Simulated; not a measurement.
**EuMg2Sb2 (P-3m1): equation of state**

An exercise on one series of results from a longer session: the logs are not shown, and one member is left open.

Computed with an electronic-structure code (DFT PBE, scalar-relativistic, plane waves, PAW, unless a step's input says otherwise).

5 further runs of the same task are left out: 3 that didn't finish, 2 set aside as unsound or not needed. Runs told in other sessions of the task aren't counted.

### The system as given

The structure is trigonal, space group P-3m1 (No. 164). The conventional cell has a = 4.726 Å, b = 4.726 Å, c = 7.672 Å, α = 90.00°, β = 90.00°, γ = 120.00°. Around Eu (site symmetry -3m) lie 6 Sb at 3.33 Å. Around Mg (site symmetry 3m) lie 4 Sb at 2.88 to 2.93 Å. Sb (site symmetry 3m) is surrounded by 4 Mg at 2.88 to 2.93 Å and 3 Eu at 3.33 Å.

Coordinates:

```xyz
5
Lattice="4.7256 0.0000 0.0000 -2.3628 4.0925 0.0000 0.0000 0.0000 7.6717" Properties=species:S:1:pos:R:3 pbc="T T T"
Eu    0.0000    0.0000    0.0000
Mg    0.0000    2.7283    4.8433
Mg    2.3628    1.3642    2.8284
Sb    2.3628    1.3642    5.7570
Sb    0.0000    2.7283    1.9146
```

An earlier run at PBE left this cell at 29.674 Å³/atom and -0.01 GPa (8×8×4 mesh).

Volume factors to run: 0.980, 1.020, 0.960, 1.040, 1.070, 1.100, 0.945.

The first run:

input.yaml

```yaml
crystal:
  lattice:
    - [4.6939155148, 0.0, 0.0]
    - [-2.3469577574, 4.065050079, 0.0]
    - [0.0, 0.0, 7.6201740312]
  atoms:
    - { symbol: Eu, position: [0.0, 0.0, 0.0], spin: 7.55 }
    - { symbol: Mg, position: [0.3333333333, 0.6666666667, 0.6313231643] }
    - { symbol: Mg, position: [0.6666666667, 0.3333333333, 0.3686768357] }
    - { symbol: Sb, position: [0.6666666667, 0.3333333333, 0.7504292157] }
    - { symbol: Sb, position: [0.3333333333, 0.6666666667, 0.2495707843] }
basis:
  ecutwfc: 420
  ecutrho_ratio: 4
kpoints:
  mp_grid: { grid: [8, 8, 4] }
hamiltonian:
  xc: pbe
scf:
  occupations: { method: gaussian, width: 0.05 }
output:
  forces: true
  stress: true
  eigenvalues: true
  populations: true
magnetization:
  spin_polarized: true
relax:
  f_tol: 0.01
  max_steps: 40
  cell: { stress_tol: 0.1, fix: [volume] }
```

Launch:

```
> dft run input.yaml --threads 4 --pin off --max-ram 7168MiB --backend cpu --events-out ev --progress --plain --runs-dir out
```

Steps of the session up to this table: At 0.980 of the relaxed volume; At 1.020 of the relaxed volume; At 0.960 of the relaxed volume; Volume × 1.040; Volume × 1.070; Scaling the volume by 1.100; At 0.945 of the relaxed volume.

One of the session's tables, all rows but one given; the rest of the session is left out.

It belongs to the step «Energy and pressure against volume». 

| volume (Å³/atom) | energy (meV/atom) | pressure (GPa) | moment of atom 1 (μB) |
| --- | --- | --- | --- |
| 28.042 | 11.77 | 2.43 | 6.83 |
| 28.487 | 6.05 | 1.69 | 6.84 |
| 29.080 | ? | ? | ? |
| 29.674 | 0.00 | -0.01 | 6.87 |
| 30.267 | 1.36 | -0.73 | 6.88 |
| 30.861 | 5.27 | -1.38 | 6.89 |
| 31.751 | 15.39 | -2.25 | 6.90 |
| 32.641 | 29.98 | -2.99 | 6.92 |

Q: Estimate the row for volume (Å³/atom) = 29.080 from the others.

Worked estimate for «energy (meV/atom)». A straight line through the neighbours (28.487, 6.05) and (29.674, 0.00) gives 6.05 + (0.00 − 6.05) × (29.080 − 28.487) / (29.674 − 28.487) = 3.03; a parabola fitted to 4 rows on both sides gives 1.49.

The run gave: energy (meV/atom): 1.46; pressure (GPa): 0.80; moment of atom 1 (μB): 6.86. In «energy (meV/atom)» the line misses by +1.57 and the parabola by +0.03.

To keep in mind: Warnings in the runs' records: given moment on shells, stability check not made.

Cost: 8 of the runs behind this (inputs of 5 atoms) took 37 to 59 s of wall time each (median 40 s), on 4 threads of Arm Neoverse V2. The hosts were shared with other jobs. The program was a development build.
